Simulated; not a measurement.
**Na4MgC6S6N6, one structure, two calculations**

Cell: a COD entry whose atoms were relaxed with PBE, the cell held.

```yaml
crystal:
  lattice:
    - [8.63800, 0.00000, 0.00000]
    - [-4.31900, 7.48073, 0.00000]
    - [0.00000, 0.00000, 13.99300]
  atoms:
    - { symbol: Na, position: [0.00000, 0.00000, 0.00000] }
    - { symbol: Na, position: [0.00000, 0.00000, 0.50000] }
    - { symbol: Na, position: [0.33333, 0.66667, 0.25000] }
    - { symbol: Na, position: [0.66667, 0.33333, 0.75000] }
    - { symbol: Na, position: [0.66667, 0.33333, 0.02460] }
    - { symbol: Na, position: [0.66667, 0.33333, 0.47540] }
    - { symbol: Na, position: [0.33333, 0.66667, 0.97540] }
    - { symbol: Na, position: [0.33333, 0.66667, 0.52460] }
    - { symbol: Mg, position: [0.66667, 0.33333, 0.25000] }
    - { symbol: Mg, position: [0.33333, 0.66667, 0.75000] }
    - { symbol: C, position: [0.33996, 0.34334, 0.13542] }
    - { symbol: C, position: [0.65666, 0.99662, 0.13542] }
    - { symbol: C, position: [0.00338, 0.66004, 0.13542] }
    - { symbol: C, position: [0.65666, 0.66004, 0.36458] }
    - { symbol: C, position: [0.00338, 0.34334, 0.36458] }
    - { symbol: C, position: [0.33996, 0.99662, 0.36458] }
    - { symbol: C, position: [0.66004, 0.65666, 0.86458] }
    - { symbol: C, position: [0.34334, 0.00338, 0.86458] }
    - { symbol: C, position: [0.99662, 0.33996, 0.86458] }
    - { symbol: C, position: [0.34334, 0.33996, 0.63542] }
    - { symbol: C, position: [0.99662, 0.65666, 0.63542] }
    - { symbol: C, position: [0.66004, 0.00338, 0.63542] }
    - { symbol: S, position: [0.16072, 0.35278, 0.10783] }
    - { symbol: S, position: [0.64722, 0.80795, 0.10783] }
    - { symbol: S, position: [0.19205, 0.83928, 0.10783] }
    - { symbol: S, position: [0.64722, 0.83928, 0.39217] }
    - { symbol: S, position: [0.19205, 0.35278, 0.39217] }
    - { symbol: S, position: [0.16072, 0.80795, 0.39217] }
    - { symbol: S, position: [0.83928, 0.64722, 0.89217] }
    - { symbol: S, position: [0.35278, 0.19205, 0.89217] }
    - { symbol: S, position: [0.80795, 0.16072, 0.89217] }
    - { symbol: S, position: [0.35278, 0.16072, 0.60783] }
    - { symbol: S, position: [0.80795, 0.64722, 0.60783] }
    - { symbol: S, position: [0.83928, 0.19205, 0.60783] }
    - { symbol: N, position: [0.46938, 0.33783, 0.15675] }
    - { symbol: N, position: [0.66217, 0.13155, 0.15675] }
    - { symbol: N, position: [0.86845, 0.53062, 0.15675] }
    - { symbol: N, position: [0.66217, 0.53062, 0.34325] }
    - { symbol: N, position: [0.86845, 0.33783, 0.34325] }
    - { symbol: N, position: [0.46938, 0.13155, 0.34325] }
    - { symbol: N, position: [0.53062, 0.66217, 0.84325] }
    - { symbol: N, position: [0.33783, 0.86845, 0.84325] }
    - { symbol: N, position: [0.13155, 0.46938, 0.84325] }
    - { symbol: N, position: [0.33783, 0.46938, 0.65675] }
    - { symbol: N, position: [0.13155, 0.66217, 0.65675] }
    - { symbol: N, position: [0.53062, 0.86845, 0.65675] }
```

Atom numbers follow the list; atoms alike are taken as one site, whose name carries the number of the first.

First run. The numbers come from a DFT calculation (PBE, plane waves and PAW, scalar-relativistic, 420 eV cutoff, Γ-centred 4×4×2 k-points, Fermi–Dirac smearing 0.02 eV).

| site | atom | V_zz (10²¹ V/m²) | η |
| --- | --- | --- | --- |
| Na1 | 1 | 0.25 | 0.00 |
| Na3 | 3 | -0.28 | 0.00 |
| Na5 | 5 | -0.61 | 0.00 |
| Mg | 9 | -0.22 | 0.00 |
| C | 11 | -3.08 | 0.16 |
| S | 23 | 21.4 | 0.11 |
| N | 35 | -3.53 | 0.18 |

Second run. The same atoms and settings, except that the functional is r2SCAN and the cutoff is 500 eV.

(1) Given the first result, estimate the second.

## Answers

(1) 

```
site  atom   V_zz     η  change of V_zz
 Na1     1   0.25  0.00            0.00
 Na3     3  -0.29  0.00           -0.01
 Na5     5  -0.60  0.00           +0.01
  Mg     9  -0.20  0.00           +0.02
   C    11  -3.44  0.15           -0.36
   S    23   21.8  0.10           +0.38
   N    35  -3.58  0.18           -0.05
```

The largest change of V_zz is on S, from 21.4 to 21.8. In per cent, |V_zz| changes by -2 on Na, +12 on C, +2 on S, +2 on N (all sites that start above 0.5).

For the second run: The largest force is 0.8 eV/Å, so the atoms aren't at the calculated equilibrium and relaxing them would move these values.

Of two timed runs behind this (inputs of 46 atoms), the shorter needed 5.2 min of wall time and the longer 6.7 min, on one thread of Arm Neoverse V1. Launch command: `dft run input.yaml --threads 1 --pin off --max-ram 3072MiB --backend cpu --events-out ev --progress --plain --runs-dir out`. The hosts were shared, so the times are rough. The program was a development build.
